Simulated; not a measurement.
**ZnS: experiment and calculation**

**Measured values to compare with.**

A printed reference work, data compilation reports, for a bulk crystal of ZnS at 300 K: lattice constant c 6.2576 Å.

From a printed reference work, monograph, for a bulk crystal of ZnS at 4 K: band gap 3.911 eV (direct).

How close the calculation comes is told below.

All numbers below come from DFT PBE, scalar-relativistic, plane waves, PAW.

Cutoff 420 eV; k points 12×12×2 on the computed 16-atom cell (Γ-centred); Gaussian smearing, width 0.02 eV; no spin polarisation.

Relaxed structure, symmetry kept:

```
Zn S
1.0
     3.84769    0.00000    0.00000
    -1.92384    3.33220    0.00000
     0.00000    0.00000   25.15916
Zn S
8 8
Direct
  0.00000 0.00000 0.00003
  0.00000 0.00000 0.50003
  0.33333 0.66667 0.12495
  0.66667 0.33333 0.62495
  0.33333 0.66667 0.37513
  0.66667 0.33333 0.87513
  0.33333 0.66667 0.75004
  0.66667 0.33333 0.25004
  0.00000 0.00000 0.09373
  0.00000 0.00000 0.59373
  0.33333 0.66667 0.21864
  0.66667 0.33333 0.71864
  0.33333 0.66667 0.46880
  0.66667 0.33333 0.96880
  0.33333 0.66667 0.84388
  0.66667 0.33333 0.34388
```

| Item | Value |
| --- | --- |
| Space group | P6_3mc (No. 186) |
| Volume per atom | 20.16 Å³ |
| Formation energy from the elements' standard states (uncorrected) | -0.822 eV/atom |
| Kohn–Sham band gap | 2.03 eV, direct at Γ |
| Löwdin character of the top 1 eV of the valence band | S 3p 88 %, Zn 3d 8 % |
| Löwdin character of the lowest 1 eV of the conduction band | Zn 4s 57 %, S 3s 26 %, S 3p 15 % |
| Electron masses at the edge by Cartesian direction of the standard setting (m_e; degenerate bands sorted by energy; no spin-orbit coupling) | x: 0.17; y: 0.17; z: 0.17 |
| Hole masses at the edge by Cartesian direction of the standard setting (m_e; degenerate bands sorted by energy; no spin-orbit coupling) | x: 1.6, 0.17, 1.4; y: 1.7, 0.17, 1.4; z: 1.6, 1.6, 0.14 |
| Bulk modulus | 69 GPa |
| Its pressure derivative | 4.4 |

A measured lattice constant c of ZnS is 6.2576 Å (300 K; a printed reference work, data compilation); the calculated 25.159 Å misses it by +302.1 %. So large a difference can come from the functional (as between layers that it hardly binds), but also from another choice of axes, another phase or a misread value. The measured c of this compound is far from this cell's, so the row may belong to another stacking. The calculation is for 0 K without zero-point motion. A measured band gap of ZnS is 3.911 eV (direct; 4 K; a printed reference work, monograph); the calculated 2.03 eV misses it by -1.88 eV. Kohn–Sham gaps of semilocal functionals fall short of measured ones as a rule.

Cost: 11 runs of about 97 core-minutes in all, on Intel Xeon Processor @ 2.50GHz (Skylake/Cascade Lake) (shared hosts).